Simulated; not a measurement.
# Structures of LiTaO₃: which is lowest?

Plane-wave DFT with scalar-relativistic PAW potentials, cutoff 420 eV, Γ-centred meshes chosen by cell and gap, Gaussian smearing with energies taken to zero width. Every cell was relaxed (cell and atoms) in a run of its own, within the symmetry of its start. Functional: PBE.

Relaxed structures (starts from databases or built by putting these elements on another compound's sites):
A. Amm2, 5 atoms in the computed cell, a = 3.918 Å, b = 5.520 Å, c = 5.804 Å; sites (symmetry × multiplicity) Li mm2 × 2, Ta mm2 × 2, O m.. × 4 + mm2 × 2; start: built
B. R3c, 10 atoms in the computed cell, a = 5.191 Å, c = 13.921 Å; sites (symmetry × multiplicity) Li 3. × 6, Ta 3. × 6, O 1 × 18; start: database
C. P6_3mc, 10 atoms in the computed cell, a = 5.531 Å, c = 5.078 Å; sites (symmetry × multiplicity) Li 3m. × 2, Ta 3m. × 2, O .m. × 6; start: built

Task: Rank them by energy. Could pressure change the order?

Result:
| structure | group | E − E(lowest) (meV/atom) | V (Å³/atom) | gap on mesh (eV) |
| --- | --- | --- | --- | --- |
| B | R3c | 0.0 | 10.83 | 3.80 |
| A | Amm2 | 90 | 12.55 | 2.81 |
| C | P6_3mc | 593 | 13.46 | 2.54 |

B is lowest, 90 meV/atom under A. The lowest is also the densest of these, so pressure wouldn't bring one of the others in at first order. Other structures may lie lower than all of these, and vibrations aren't counted.

Spin-orbit coupling is left out, which matters for the bands of heavy elements.

Run times: 3 timed runs behind this (PBE cell relaxation; inputs of 5 to 10 atoms) took 21 to 59 s of wall time each, on 1 to 4 threads of Arm Neoverse V1 or Intel Xeon Platinum 8488C (Sapphire Rapids). Launch command of the longest: `dft run input.yaml --threads 1 --pin off --max-ram 2560MiB --backend cpu --events-out ev --progress --plain --runs-dir out`. The hosts were shared, and the program was a development build.
